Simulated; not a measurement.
# CuO (Tenorite) under changes of volume

One of the cells (10.163 Å³/atom); the others are scaled copies at fixed shape and fractional positions:

```xyz
4
Lattice="2.3447 -1.7134 0.0000 2.3447 1.7134 0.0000 -0.8606 0.0000 5.0594" Properties=species:S:1:pos:R:3 pbc="T T T"
Cu    0.7420   -0.8457    2.5297
Cu    1.1723    0.8457    0.0000
O     1.6421    0.2841    3.8133
O     2.0724   -0.2841    1.2836
```

- Program: an electronic-structure code
- Functional: PBEsol
- Potentials or basis: all-electron LAPW, scalar-relativistic
- Cutoff: 461 eV (chosen from the basis error)
- Basis error allowed: 0.001 eV/atom
- k mesh: 10 × 10 × 5
- Occupations: fermi-dirac, width 0.05 eV
- Spin: no spin polarisation

```tsv
volume (Å³/atom)	energy over the lowest point (meV/atom)	pressure (GPa)	largest force (eV/Å)
9.553	12.89	9.6	0.916
9.756	3.69	5.0	0.845
9.959	0.00	0.9	0.779
10.163	1.23	-2.7	0.757
10.366	6.84	-6.0	0.749
10.569	?	?	?
10.772	29.35	-11.5	0.750
```

**Question.** What does the run at 10.569 Å³/atom give?

**Answer.** Energy over the lowest point 16.36 meV/atom; pressure -8.9 GPa; largest force 0.747 eV/Å.

Worked out: A Birch-Murnaghan fit of order 3 (a polynomial in V^(-2/3)) to the other rows has its minimum at 10.01 Å³/atom with B0 = V·E''(V) = 186 GPa and B' = 4.6 at fixed shape and positions, which overstates the stiffness. It gives 16.35 meV/atom at 10.569 Å³/atom, against the run's 16.36, and -dE/dV = -8.9 GPa, against -8.9.

Energies are extrapolated to zero smearing.

Caveats: the run has no spin polarisation.

Cost: 7 timed runs behind this (PBEsol single point; inputs of 4 atoms) took 98 s to 1.9 min of wall time each (median 99 s), on 2 threads of Arm Neoverse V2. Launch command: `dft run input.yaml --threads 2 --pin off --max-ram 8192MiB --backend cpu --events-out ev --progress --plain --runs-dir out`. The hosts were shared, and the program was a development build.
